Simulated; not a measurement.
A crystal relaxed with r2SCAN+rVV10 in a PAW code has space group Cmcm (No. 63) and a = 4.190 Å, b = 12.117 Å, c = 4.432 Å.

| atom | site | x | y | z |
| --- | --- | --- | --- | --- |
| In | 4c | 0.0000 | 0.6074 | 0.7500 |
| Xx | 4c | 0.5000 | 0.6604 | 0.2500 |

The r2SCAN gap is indirect, 1.19 eV (Σ₀–Γ (0.07 of the way from Σ₀) to Σ₀–Γ (0.20 of the way from Σ₀)), below the direct gap of 1.32 eV at Σ₀–Γ (0.20 of the way from Σ₀). A second conduction valley, at T–Y (0.33 of the way from T), lies only 19 meV higher, so their order isn't settled. HSE06 gives an indirect gap of 1.43 eV, from Σ₀–Γ (0.07 of the way from Σ₀) to T–Y (0.33 of the way from T); the least direct gap is 1.59 eV at Σ₀–Γ (0.20 of the way from Σ₀). A second conduction valley, at Σ₀–Γ (0.20 of the way from Σ₀), lies only 30 meV higher, so their order isn't settled. Meshes: r2SCAN 6×6×6, HSE06 4×4×4. r2SCAN's ε∞ is 5.4, 6.7 and 7.0 along x, y and z.

Task: Which element is Xx?
A. Cl
B. I
C. F
D. Br

Result: A. Xx is Cl: a 4-atom cell of InCl (Cmcm) from a materials database. In has 5 Cl at 2.81–3.12 Å; Cl has 5 In at 2.81–3.12 Å.

Calculated for a static, non-magnetic cell.

No spin-orbit coupling is included; it can move band edges with weight on the heavy atoms by tenths of an eV.

Where an edge lies off the special points, it is a point of the mesh or the k point where a search put PBE's edge or least direct gap, reused for the other functionals, whose own edges may lie a little apart.

The meshes of the hybrids are coarse, so their gaps aren't converged to the digits shown.

Cost: 8 timed runs behind this (inputs of 4 atoms) took 3.8 s to 5 min of wall time each (median 56 s), on 2 threads of Intel Xeon 6975P-C (Granite Rapids) or Intel Xeon Platinum 8259CL (Skylake/Cascade Lake). Among them: PBE band structure, 5.3 s; r2SCAN single point, 7.5 s; r2SCAN+rVV10 relaxation, 76 s; HSE06 single point, 2.7 min. Each time covers all that its run computed. The hosts were shared, so the times are rough. The program was a development build.
